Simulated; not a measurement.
## LaGe₂Pt₂: a ladder of calculations

Cell of run 1: a computed structure from the Materials Project (it need not be an observed phase), taken as it stands.

```cif
data_LaGe2Pt2
_symmetry_space_group_name_H-M 'P2_1/c'
_symmetry_Int_Tables_number 14
_cell_length_a 9.8500
_cell_length_b 4.4584
_cell_length_c 8.8856
_cell_angle_alpha 90.000
_cell_angle_beta 90.931
_cell_angle_gamma 90.000
loop_
_atom_site_label
_atom_site_type_symbol
_atom_site_symmetry_multiplicity
_atom_site_Wyckoff_symbol
_atom_site_fract_x
_atom_site_fract_y
_atom_site_fract_z
La La 4 e 0.7566 0.7454 0.8717
Ge5 Ge 4 e 0.0005 0.7581 0.1254
Ge6 Ge 4 e 0.6208 0.1967 0.6099
Pt13 Pt 4 e 0.4999 0.6817 0.6408
Pt14 Pt 4 e 0.8769 0.2572 0.1227
```

One atom of each set is listed.

Relaxed positions (PBE, cell held):

La (0.7563, 0.7448, 0.8713)
Ge5 (0.0002, 0.7578, 0.1253)
Ge6 (0.6214, 0.1943, 0.6091)
Pt13 (0.4996, 0.6817, 0.6405)
Pt14 (0.8752, 0.2564, 0.1227)

All runs are DFT with the program (plane waves and PAW, scalar-relativistic unless spin–orbit coupling is named, Γ-centred meshes, Fermi–Dirac smearing where given) in this cell.

Run 1: PBE, atoms as given; 420 eV, 4×8×4 k-points, smearing 0.05 eV.
Run 2: PBE, atoms relaxed; 420 eV, 4×8×4 k-points, smearing 0.05 eV.
Run 3: r2SCAN, at the relaxed atoms; 500 eV, 4×8×4 k-points, smearing 0.05 eV.
Run 4: PBE with spin–orbit coupling, at the relaxed atoms; 420 eV, 4×8×4 k-points, smearing 0.05 eV.
Run 5: LDA, at the relaxed atoms; 420 eV, 4×8×4 k-points, smearing 0.05 eV.

| run | Ge5 V_zz (η) | Pt13 V_zz (η) | Pt14 V_zz (η) |
| --- | --- | --- | --- |
| 1 | -7.29 (0.20) | 9.20 (0.22) | 1.93 (0.33) |
| 2 | ? | ? | ? |
| 3 | -8.18 (0.17) | 11.51 (0.11) | 2.68 (0.84) |
| 4 | -7.16 (0.17) | 8.53 (0.35) | 1.92 (0.73) |
| 5 | -7.22 (0.18) | 9.00 (0.23) | 1.88 (0.40) |

V_zz in 10²¹ V/m²; 3 of the 5 sets of like atoms are followed.

(1) Estimate the row of run 2.

Results:

(1) Ge5: -7.33 (0.18); Pt13: 9.50 (0.19); Pt14: 2.06 (0.57). It lies nearest to run 1, from whose tensors on these sites it differs by 0.35 at most (largest principal value of the difference, on Pt14). Taken one at a time, the functional (between the two that differ most) moves the tensors on these sites by up to 2.69 (largest principal value of the change, on Pt13), spin–orbit coupling by 1.24 (Pt13), the positions of the atoms (as given or relaxed) by 0.35 (Pt14).

With these PAW files V_zz is typically within 2 to 3 % of all-electron values, but misses above 10 % occur on Pt. In runs 1, 2, 3, 4, 5 there is no gap above 0.1 eV, so the gradients can move by 10 % or more with the k-mesh. The cell isn't the equilibrium one in run 5 (calculated pressure -6 GPa), and the entry's cell may itself be off.

Timing: 5 timed runs behind this (inputs of 20 atoms) needed 44 s to 21 min of wall time each (median 94 s), on 4 threads of Intel Xeon 6975P-C (Granite Rapids). Launch command: `dft run input.yaml --threads 4 --pin off --max-ram 10240MiB --backend cpu --events-out ev --progress --plain --runs-dir out`. The hosts were shared with other jobs. The program was a development build.
